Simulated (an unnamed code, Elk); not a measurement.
**Deep levels in CaF2**

```yaml
crystal:
  lattice:
    - [0.00000, 2.73125, 2.73125]
    - [2.73125, 0.00000, 2.73125]
    - [2.73125, 2.73125, 0.00000]
  atoms:
    - { symbol: Ca, position: [0.00000, 0.00000, 0.00000] }
    - { symbol: F, position: [0.25000, 0.25000, 0.25000] }
    - { symbol: F, position: [0.75000, 0.75000, 0.75000] }
```

Atoms are numbered in the order listed.

The cell is COD entry 5000222, as deposited and not checked against the literature; nothing was relaxed.

All numbers below come from DFT, PBE, all-electron APW+lo, Dirac cores, scalar-relativistic bands (Elk 11.2.3 with local patches).

The runs use a Γ-centred 8×8×8 k mesh, Fermi–Dirac smearing of 0.0272 eV, R·Kmax = 8 on the mean sphere radius, lmax = 10, no spin polarisation; local orbitals for empty d or f shells were added to the species files; the unnamed code's LAPW agrees with Elk's plain run of this crystal within 0.15 eV in the gap (where the two part, Elk's levels and gaps are left out).

Levels are Kohn–Sham eigenvalues in eV below the valence-band top. Cores are solved by the Dirac equation on point nuclei, without Breit or QED terms; the bands are scalar-relativistic. These are initial-state values: measured binding energies are usually larger (except deep s levels of the heaviest atoms), while splittings and shifts carry over better.

Ca1 (sphere radius 2.24 bohr, 17.96 e inside): 1s 3937.7, 2s 402.98, 2p1/2 325.82, 2p3/2 322.13
F2 (sphere radius 1.86 bohr, 8.83 e inside): 1s 651.05

Problem. What are the spin–orbit splittings of the core shells of Ca1?

Solution. 2p 3.7 eV.

Shifts from these values (positive: deeper below the valence-band top) under changes of the run:

| change | Ca1 1s (eV) | Ca1 2p3/2 (eV) | F2 1s (eV) |
| --- | --- | --- | --- |
| volume scaled by 0.96 | -0.27 | -0.26 | 0.00 |
| volume scaled by 0.99 | -0.07 | -0.06 | 0.00 |
| volume scaled by 1.02 | +0.13 | +0.13 | 0.00 |
| volume scaled by 1.06 | +0.38 | +0.37 | 0.00 |
| volume scaled by 0.94 | -0.40 | -0.39 | 0.00 |
| volume scaled by 0.98 | -0.13 | -0.13 | 0.00 |
| volume scaled by 1.01 | +0.06 | +0.06 | 0.00 |
| volume scaled by 1.04 | +0.25 | +0.25 | 0.00 |

Wall times with 3 atoms in the input: unnamed code, 16 s, on one thread of Arm Neoverse processors. Time covers all that its run computed. The hosts were shared, so the times are rough. The unnamed code was a development build.
